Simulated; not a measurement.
**Varying the input for Sr2HN**

All trials start from this input:

```yaml
crystal:
  lattice:
    - [1.9067488437, 1.1008619582, 6.302261]
    - [-1.9067488437, 1.1008619582, 6.302261]
    - [0.0, -2.2017239163, 6.302261]
  atoms:
    - { symbol: Sr, position: [0.76125588, 0.76125588, 0.76125588] }
    - { symbol: Sr, position: [0.23874412, 0.23874412, 0.23874412] }
    - { symbol: H, position: [0.0, 0.0, 0.0] }
    - { symbol: "N", position: [0.5, 0.5, 0.5] }
basis:
  ecutwfc: 420
kpoints:
  mp_grid: { grid: [6, 6, 6] }
hamiltonian:
  xc: pbe
scf:
  occupations: { method: gaussian, width: 0.1 }
output:
  forces: true
  stress: true
  eigenvalues: true
```

Command:

```bash
dft run input.yaml --threads 1 --pin off --max-ram 1331MiB --backend cpu --events-out ev --progress --plain --runs-dir out
```

The run converges in 6 SCF iterations on 32 irreducible k-points: pressure 0.40 GPa, largest force 0.018 eV/Å, gap on the sampled k-points 1.82 eV.

These settings were drawn at random to show what each does; none of the numbers is a converged property of the crystal. Each trial's input is given as a difference from the reference's; energies are extrapolated to zero smearing where there is one, and pressure is positive in compression. Charged cells sit in a uniform background, and their pressures hang on that convention.

Trial 1:

```diff
 kpoints:
-  mp_grid: { grid: [6, 6, 6] }
+  mp_grid: { grid: [3, 1, 7] }
```

The run converges in 6 SCF iterations on 11 irreducible k-points: energy 5.89 meV per atom below the reference, pressure 0.36 GPa, largest force 0.018 eV/Å, gap on the sampled k-points 1.95 eV. It warns that the mesh lowers the symmetry.

Trial 2:

```diff
 basis:
+  ecutrho_ratio: 3
 kpoints:
-  mp_grid: { grid: [6, 6, 6] }
+  mp_grid: { kspacing: 1.1 }
 hamiltonian:
-  xc: pbe
+  xc: lda
+  hubbard: { sites: [{ species: "N", l: p, u_eff: 1.1 }] }
 scf:
-  occupations: { method: gaussian, width: 0.1 }
+  occupations: { method: cold, width: 0.24 }
+  lower_state_search: "off"
+  n_extra_bands: 20
```

The run converges in 8 SCF iterations on 4 irreducible k-points: pressure -5.68 GPa, largest force 0.432 eV/Å, gap on the sampled k-points 1.91 eV. It warns that the density cutoff lies under the recommended one. Under a U the state reached may not be the lowest.

Trial 3:

```diff
 crystal:
   atoms:
-    - { symbol: "N", position: [0.5, 0.5, 0.5] }
+    - { symbol: "N", position: [0.5, 0.5, 0.5], spin: 2.0 }
 basis:
-  ecutwfc: 420
+  ecutwfc: 380
 kpoints:
-  mp_grid: { grid: [6, 6, 6] }
+  mp_grid: { grid: [5, 1, 2], shift: [0.62, 0.42, 0.67] }
 scf:
+  lower_state_search: "off"
+  max_iter: 40
 output:
+  populations: true
+magnetization:
+  spin_polarized: true
```

The run converges in 16 SCF iterations on 10 irreducible k-points: energy 6.06 meV per atom above the reference, pressure 0.14 GPa, largest force 0.053 eV/Å, gap on the sampled k-points 2.06 eV, cell moment 0.00 μB. It warns that the cutoff lies under the recommended one, 420 eV for these potentials; that the starting moments were lost; that the mesh lowers the symmetry.

Trial 4:

```diff
 crystal:
   atoms:
-    - { symbol: H, position: [0.0, 0.0, 0.0] }
+    - { symbol: H, position: [0.0, 0.0, 0.0], spin: 2.0 }
 basis:
-  ecutwfc: 420
+  ecutwfc: 490
 kpoints:
-  mp_grid: { grid: [6, 6, 6] }
+  mp_grid: { grid: [1, 7, 2] }
 hamiltonian:
-  xc: pbe
+  xc: rpbe
 scf:
+  lower_state_search: "off"
 output:
+  populations: true
+magnetization:
+  spin_polarized: true
```

The run converges in 18 SCF iterations on 8 irreducible k-points: pressure 1.73 GPa, largest force 0.105 eV/Å, gap on the sampled k-points 1.93 eV, cell moment 0.00 μB. It warns that the starting moments were lost; that the mesh lowers the symmetry. Forces of RPBE on these PAW sets can be off by 10 %.

Trial 5:

```diff
+total_charge: 0.1
 kpoints:
-  mp_grid: { grid: [6, 6, 6] }
+  mp_grid: { grid: [1, 1, 1], shift: [0, 0, 0.5] }
 hamiltonian:
+  dispersion: d3bj
 scf:
-  occupations: { method: gaussian, width: 0.1 }
+  occupations: { method: methfessel_paxton, width: "0.02 Ry" }
+  max_iter: 30
+  convergence: { dr2_threshold: "1e-5 eV" }
+relax:
+  adjacent_minimum: "off"
+  f_tol: 0.05
+  max_steps: 5
```

It warns that the SCF threshold is loose for the forces; that the SCF threshold is loose for the stress. The run stops unconverged after 34 SCF iterations:

```text
Error: geometry relaxation did not converge after 5 steps: max|allowed force component| = 4.34e-1 eV/Å (threshold 5.0e-2). Raise `relax.max_steps` over both its present limit and 5, loosen `relax.f_tol`, or start from a geometry closer to equilibrium. Where this run's directory can be resumed (`checkpoint.write`), a resume goes on for up to `relax.max_steps` more
```

Next try, with these keys changed back:

```diff
 scf:
-  max_iter: 30
-  convergence: { dr2_threshold: "1e-5 eV" }
```

It warns that the SCF threshold is loose for the stress. The run stops unconverged after 37 SCF iterations:

```text
Error: geometry relaxation did not converge after 5 steps: max|allowed force component| = 4.32e-1 eV/Å (threshold 5.0e-2). Raise `relax.max_steps` over both its present limit and 5, loosen `relax.f_tol`, or start from a geometry closer to equilibrium. Where this run's directory can be resumed (`checkpoint.write`), a resume goes on for up to `relax.max_steps` more
```

Next try, with these keys changed back:

```diff
 scf:
-  occupations: { method: methfessel_paxton, width: "0.02 Ry" }
+  occupations: { method: gaussian, width: 0.1 }
```

It warns that the SCF threshold is loose for the stress. The run stops unconverged after 35 SCF iterations:

```text
Error: geometry relaxation did not converge after 5 steps: max|allowed force component| = 3.98e-1 eV/Å (threshold 5.0e-2). Raise `relax.max_steps` over both its present limit and 5, loosen `relax.f_tol`, or start from a geometry closer to equilibrium. Where this run's directory can be resumed (`checkpoint.write`), a resume goes on for up to `relax.max_steps` more
```

Next try, with these keys changed back:

```diff
-total_charge: 0.1
```

It warns that the SCF threshold is loose for the stress. The run stops unconverged after 32 SCF iterations:

```text
Error: geometry relaxation did not converge after 5 steps: max|allowed force component| = 3.64e-1 eV/Å (threshold 5.0e-2). Raise `relax.max_steps` over both its present limit and 5, loosen `relax.f_tol`, or start from a geometry closer to equilibrium. Where this run's directory can be resumed (`checkpoint.write`), a resume goes on for up to `relax.max_steps` more
```

Next try, with these keys changed back:

```diff
-relax:
-  adjacent_minimum: "off"
-  f_tol: 0.05
-  max_steps: 5
```

The run converges in 7 SCF iterations on 1 irreducible k-point: pressure -2.11 GPa, largest force 3.031 eV/Å, gap on the sampled k-points 1.76 eV.

Trial 6:

```diff
 kpoints:
-  mp_grid: { grid: [6, 6, 6] }
+  mp_grid: { kspacing: 0.55 }
 scf:
+  n_extra_bands: 2
```

The run converges in 7 SCF iterations on 13 irreducible k-points: energy 0.65 meV per atom above the reference, pressure 0.41 GPa, largest force 0.016 eV/Å, gap on the sampled k-points 1.82 eV.

Timing: 11 timed runs behind this (inputs of 4 atoms; 4 unconverged or failed) lasted 2.1 to 12 s of wall time each (median 8 s), on one thread (processor not recorded). For example: PBE+D3(BJ) single point, 2.1 s; LDA+U single point, 4.6 s; PBE single point (4 runs), 3.2 to 8.3 s each; RPBE single point, 11 s. Each time covers all that its run computed. The program was a development build.
